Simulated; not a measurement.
Runs of the program on YSb. It takes space group Fm-3m (No. 225, cubic). The conventional cell has a = 6.190 Å, b = 6.190 Å, c = 6.190 Å, α = 90.00°, β = 90.00°, γ = 90.00°. Sb (site symmetry m-3m) is surrounded by 6 Y at 3.10 Å. Y (site symmetry m-3m) has 6 Sb at 3.10 Å as nearest neighbours.

```tsv
task	level	cell	cutoff (eV)	smearing	gap on the mesh (eV)	pressure (GPa)	relaxed volume (Å³/atom)
band structure	BLYP	as given	182	fermi-dirac 0.05 eV	-	3.5	-
relaxation of cell and atoms	PBE	relaxed	-	fermi-dirac 0.05 eV	-	0.0	29.87
single point	PBE	as given	183	gaussian 0.026 eV	none	0.5	-
single point	PBE	as given	183	gaussian 0.023 eV	none	0.5	-
relaxation of cell and atoms	revPBE+D3(BJ)	relaxed	-	fermi-dirac 0.05 eV	-	0.0	(a)
```

Alike in all rows: potentials or basis all-electron LAPW, scalar-relativistic; no spin polarisation; k mesh 8 × 8 × 8; basis error allowed 0.001 eV/atom.

Question: Estimate the missing entries.

Answer: (a) 28.37.

Caveats: spin-orbit coupling is left out, which moves the levels of the heavy elements (some runs).

A k mesh can miss the band edges, and the runs leave out spin-orbit coupling on Sb, Y.

A gap of «none» marks a metal or a gap under the smearing width.

Wall-clock times with 2 atoms in the input: PBE single point (2 runs), 6.2 to 6.3 s each; BLYP band structure, 8.8 s; PBE cell relaxation, 16 s; revPBE+D3(BJ) cell relaxation, 24 s. They ran on one thread of Arm Neoverse V2. The times give a sense of scale, and aren't a controlled comparison. The hosts were shared, so the times are rough. The program was a development build.
